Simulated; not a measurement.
**Relaxing LiH2N**

Theory: DFT PBE, scalar-relativistic, plane waves, PAW. Cutoff 420 eV, Γ-centred k mesh, Gaussian smearing, no spin polarisation in the final step.

A relaxed cell is given with its space group left out.

```
CELL_PARAMETERS angstrom
-2.51436 2.51436 5.18752
2.51436 -2.51436 5.18752
2.51436 2.51436 -5.18752
ATOMIC_POSITIONS crystal
Li 0.49329 0.99329 0.50000
Li 0.00671 0.50671 0.50000
Li 0.00000 0.00000 0.00000
Li 0.25000 0.75000 0.50000
H 0.53951 0.46605 0.25330
H 0.53395 0.78724 0.07346
H 0.21276 0.28621 0.74670
H 0.71379 0.46049 0.92654
H 0.69335 0.58091 0.65658
H 0.41909 0.07568 0.11244
H 0.92432 0.03676 0.34342
H 0.96324 0.30665 0.88756
N 0.63883 0.65700 0.52576
N 0.34300 0.86876 0.98183
N 0.13124 0.11307 0.47424
N 0.88693 0.36117 0.01817
```

The zero of energy is the elements' standard structures at the same level (H₂, N₂ as molecules); no fitted shifts are applied.

Task: What space group does it have?

Result: I-4 (No. 82). Conventional cell: a = 5.029 Å, c = 10.375 Å. Li on Wyckoff site f (2 atoms of the primitive cell) has 2 N at 2.05 Å, 2 H at 2.21 Å, 2 N at 2.24 Å, 3 Li at 2.52 Å and 4 H at 2.53 Å (next H at 2.95 Å); around Li on Wyckoff site a (1 atom of the primitive cell) lie 4 N at 2.07 Å, 4 H at 2.36 Å and 4 Li at 2.52 Å (next H at 2.96 Å); around Li on Wyckoff site d (1 atom of the primitive cell) lie 4 N at 2.22 Å, 4 H at 2.33 Å, 2 Li at 2.52 Å and 4 H at 2.58 Å; H on Wyckoff site g (4 atoms of the primitive cell) has 1 N at 1.03 Å.

Task: What is its formation energy per atom?

Result: -0.501 eV/atom.

Task: Is it a metal?

Result: No, the gap on the 6×6×6 mesh is 3.22 eV.

The final run used a 6×6×6 mesh on its 16-atom cell and 0.02 eV smearing.

Cost: 3 runs of about 3 core-minutes in all, on Arm Neoverse V2 (shared hosts).